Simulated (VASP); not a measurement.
## TaSe2: band structure with RPBE

Crystal: TaSe2.

```
CELL_PARAMETERS angstrom
3.50985 0.00000 0.00000
-1.75492 3.03962 0.00000
0.00000 0.00000 6.59960
ATOMIC_POSITIONS crystal
Ta 0.00000 0.00000 0.00000
Se 0.33333 0.66667 0.24661
Se 0.66667 0.33333 0.75339
```

The cell is a database's computed one.

```yaml
Program: VASP 6.6.1
Task: band structure
Functional: RPBE
Potentials_or_basis: VASP PAW PBE potentials, release 64 (Ta_pv, Se)
Cutoff: 520 eV
k_mesh: 9 × 9 × 4
Occupations: fermi-dirac, width 0.05 eV
Spin: no spin polarisation
Further_INCAR_settings: ALGO = Normal; EDIFF = 1e-06
```

| Item | Value |
| --- | --- |
| Pressure | 3.6 GPa |
| Largest force | 0.423 eV/Å |
| Band gap along the path | none (metal or under the smearing width) |

Forces on the atoms (eV/Å):
```
Ta   0.000  0.000  0.000
Se   0.000  0.000  0.423
Se   0.000  0.000 -0.423
```

Stress tensor (GPa, compression positive):
```
2.92 0.00 0.00
0.00 2.92 0.00
0.00 0.00 5.10
```

Levels at the corners of the path, in eV from the Fermi level:
```csv
point,band 7,band 8,band 9,band 10,band 11,band 12,band 13,band 14,band 15
Γ,-3.25,-3.25,-1.34,-0.16,-0.16,-0.02,0.15,0.15,3.87
M,-4.48,-3.98,-3.32,-3.05,-1.68,-0.87,2.09,2.60,3.77
M,-4.48,-3.98,-3.32,-3.05,-1.68,-0.87,2.09,2.60,3.77
K,-4.85,-4.85,-3.42,-3.42,-3.12,1.25,1.78,1.78,3.62
K,-4.85,-4.85,-3.42,-3.42,-3.12,1.25,1.78,1.78,3.62
Γ,-3.25,-3.25,-1.34,-0.16,-0.16,-0.02,0.15,0.15,3.87
Γ,-3.25,-3.25,-1.34,-0.16,-0.16,-0.02,0.15,0.15,3.87
A,-3.23,-3.23,-3.14,-0.25,-0.25,0.14,0.14,0.70,4.09
A,-3.23,-3.23,-3.14,-0.25,-0.25,0.14,0.14,0.70,4.09
L,-4.85,-3.97,-3.40,-2.21,-1.51,-1.15,2.09,2.59,4.10
L,-4.85,-3.97,-3.40,-2.21,-1.51,-1.15,2.09,2.59,4.10
H,-4.91,-4.91,-3.47,-3.25,-3.25,1.27,1.28,1.28,4.45
H,-4.91,-4.91,-3.47,-3.25,-3.25,1.27,1.28,1.28,4.45
A,-3.23,-3.23,-3.14,-0.25,-0.25,0.14,0.14,0.70,4.09
L,-4.85,-3.97,-3.40,-2.21,-1.51,-1.15,2.09,2.59,4.10
M,-4.48,-3.98,-3.32,-3.05,-1.68,-0.87,2.09,2.60,3.77
K,-4.85,-4.85,-3.42,-3.42,-3.12,1.25,1.78,1.78,3.62
H,-4.91,-4.91,-3.47,-3.25,-3.25,1.27,1.28,1.28,4.45
```

Wall time 2.6 min on 1 thread of Intel(R) Xeon(R) Platinum 8259CL CPU @ 2.50GHz (Skylake/Cascade Lake), with other jobs on the host, peak memory 0.23 GiB.

Caveat: the PAW data sets were made with another functional, which shifts forces and pressure a little; spin-orbit coupling is left out, which moves the levels of the heavy elements; this functional lacks dispersion, which binds the layers, so the pressure and a relaxed spacing across them are unreliable.
